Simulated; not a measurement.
# How the functional moves the response of ZnSe (F-43m) (r²SCAN, PBEsol and LDA)

```
Zn Se
1.0
     0.00000    2.83293    2.83293
     2.83293    0.00000    2.83293
     2.83293    2.83293    0.00000
Zn Se
1 1
Cartesian
  0.0000 0.0000 0.0000
  4.2494 4.2494 4.2494
```

This cell (22.74 Å³ an atom) was relaxed by PAW under r²SCAN, and each functional gets its own cell relaxed so. Quantity: elastic moduli (Hill averages, relaxed ions; θ_D from sound speeds over directions).

Runs: (1) r²SCAN, all-electron LAPW, scalar-relativistic; k mesh 8×8×8, strains of ±0.008, fixed occupations, basis error target 0.5 meV/atom. (2) PBEsol, all-electron LAPW, scalar-relativistic; k mesh 8×8×8, strains of ±0.005, fixed occupations, basis error target 0.5 meV/atom. (3) LDA, all-electron LAPW, scalar-relativistic; k mesh 8×8×8, strains of ±0.005, fixed occupations, basis error target 1 meV/atom.

Under r²SCAN: B = 65.4 GPa, G = 30.1 GPa, C11 = 90.3 GPa, C44 = 41.4 GPa, ν = 0.301, θ_D = 277 K.

Which way does PBEsol move the volume, and by how much?

a = 5.633 Å, 22.34 Å³ an atom: 1.7 % smaller.

What does PBEsol give for these quantities?

| quantity | r²SCAN | PBEsol | change |
| --- | --- | --- | --- |
| B | 65.4 GPa | 65.2 GPa | under 1 % |
| G | 30.1 GPa | 28.9 GPa | -4 % |
| C11 | 90.3 GPa | 89.2 GPa | -1 % |
| C44 | 41.4 GPa | 39.7 GPa | -4 % |
| ν | 0.301 | 0.307 | +2 % |
| θ_D | 277 K | 271 K | -2 % |

Which way does LDA move the volume, and by how much?

a = 5.568 Å, 21.57 Å³ an atom: 5.1 % smaller.

What does LDA give for these quantities?

```csv
quantity,r²SCAN,LDA,change
B,65.4 GPa,71.7 GPa,+10 %
G,30.1 GPa,31.2 GPa,+4 %
C11,90.3 GPa,97.6 GPa,+8 %
C44,41.4 GPa,43.0 GPa,+4 %
ν,0.301,0.310,+3 %
θ_D,277 K,281 K,+1 %
```

Limits of these numbers: constants at zero field, no piezoelectric stiffening.

Wall-clock times with 2 atoms in the input: PBEsol elastic-constant run, 7.9 min; LDA elastic-constant run, 12 min; r2SCAN elastic-constant run, 18 min. They ran on one thread of Arm Neoverse V1. Launch command: `dft run input.yaml --threads 1 --pin off --max-ram 2560MiB --backend cpu --events-out ev --progress --plain --runs-dir out`. Each time covers all that its run computed. The hosts were shared with other jobs. The program was a development build.
